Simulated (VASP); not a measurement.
# SnS: equation of state with PBE

Crystal: SnS.

```
CELL_PARAMETERS angstrom
0.00000 2.90000 2.90000
2.90000 0.00000 2.90000
2.90000 2.90000 0.00000
ATOMIC_POSITIONS crystal
Sn 0.50000 0.50000 0.50000
S 0.00000 0.00000 0.00000
```

Measurements of this composition are mostly on another form, of space group No. 62.

```json
{"Program": "VASP 6.6.1", "Task": "equation of state", "Functional": "PBE", "Potentials or basis": "VASP PAW PBE potentials, release 64 (Sn_d, S)", "Cutoff": "520 eV", "k mesh": "8 × 8 × 8", "Occupations": "fermi-dirac, width 0.05 eV", "Spin": "no spin polarisation", "Further INCAR settings": "ALGO = Normal; EDIFF = 1e-07; NBANDS = 17"}
```

```
Equilibrium volume                      : 24.96 Å³/atom
Bulk modulus                            : 54 GPa
Pressure derivative of the bulk modulus : 4.0
```

Energy against volume, from the lowest point:
| volume (Å³/atom) | energy (meV/atom) |
| --- | --- |
| 22.926 | 32.24 |
| 23.413 | 17.98 |
| 23.901 | 8.11 |
| 24.389 | 2.25 |
| 24.877 | 0.00 |
| 25.365 | 1.03 |
| 25.852 | 5.02 |

All runs of the series together: 2.4 min on 1 thread of Intel(R) Xeon(R) Platinum 8488C (Sapphire Rapids) (shared host).

PBE usually gives volumes a little too large and moduli too small. Zero-point motion and thermal expansion aren't in these numbers.
